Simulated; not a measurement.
A plane-wave DFT run (scalar-relativistic PAW potentials unless the input names others): input and command.

```yaml
crystal:
  lattice:
    - [-1.7865467539, 2.4027357366, 2.732057534]
    - [1.7865467539, -2.4027357366, 2.732057534]
    - [1.7865467539, 2.4027357366, -2.732057534]
  atoms:
    - { symbol: Li, position: [0.7385447255, 0.2385447255, 0.5] }
    - { symbol: Li, position: [0.2614552745, 0.7614552745, 0.5] }
    - { symbol: C, position: [0.1307754622, 0.0, 0.1307754622] }
    - { symbol: C, position: [0.8692245378, 0.0, 0.8692245378] }
basis:
  ecutwfc: 420
kpoints:
  mp_gri: { grid: [8, 8, 8] }
hamiltonian:
  xc: pbesol
scf:
  occupations: { method: gaussian, width: 0.05 }
  max_iter: 50
output:
  forces: true
  eigenvalues: true
  stress: true
```

```bash
dft run input.yaml --threads 1 --pin off --max-ram 2560MiB --backend cpu --events-out ev --progress --plain --runs-dir out
```

Task: What will the program do with this input?

Result: The program refuses it, because of a misspelt key (the key kpoints.mp_grid typed as mp_gri). With the key spelt rightly it is accepted.

Abridged log:
```
Error: YAML parse error: error: line 14 column 3: unknown field `mp_gri`, expected one of mp_grid, list, band_path, initial_grid, further_shifts
  --> <input>:14:3
   |
12 |   ecutwfc: 420
13 | kpoints:
14 |   mp_gri: { grid: [8, 8, 8] }
   |   ^ unknown field `mp_gri`, expected one of mp_grid, list, band_path, initial_grid, further_shifts
15 | hamiltonian:
16 |   xc: pbesol
   |
```